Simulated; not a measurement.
The system is La3In.

```
La In
1.0
     5.11000    0.00000    0.00000
     0.00000    5.11000    0.00000
     0.00000    0.00000    5.11000
La In
3 1
Direct
  0.50000 0.50000 0.00000
  0.50000 0.00000 0.50000
  0.00000 0.50000 0.50000
  0.00000 0.00000 0.00000
```

Base run:

- Program: an electronic-structure code
- Functional: PBEsol
- Potentials or basis: all-electron LAPW, scalar-relativistic
- Cutoff: 121 eV
- Density cutoff: 485 eV
- Basis error allowed: 0.002 eV/atom
- k mesh: 5 × 5 × 5
- Occupations: fermi-dirac, width 0.05 eV
- Spin: no spin polarisation

Its results: pressure -3.1 GPa.

Problem. The run is repeated on the same cell with these changes: functional from PBEsol to LDA. What comes out?

Solution. Pressure -4.6 GPa.

LDA binds more tightly than PBEsol, so the same cell stands under less pressure.

Not every run made on this cell is shown here.

Time and hardware: of two timed runs behind this (inputs of 4 atoms), the shorter needed 3.8 s of wall time and the longer 4 s, on 4 threads of Intel Xeon 6975P-C (Granite Rapids). The hosts were shared with other jobs. The program was a development build.
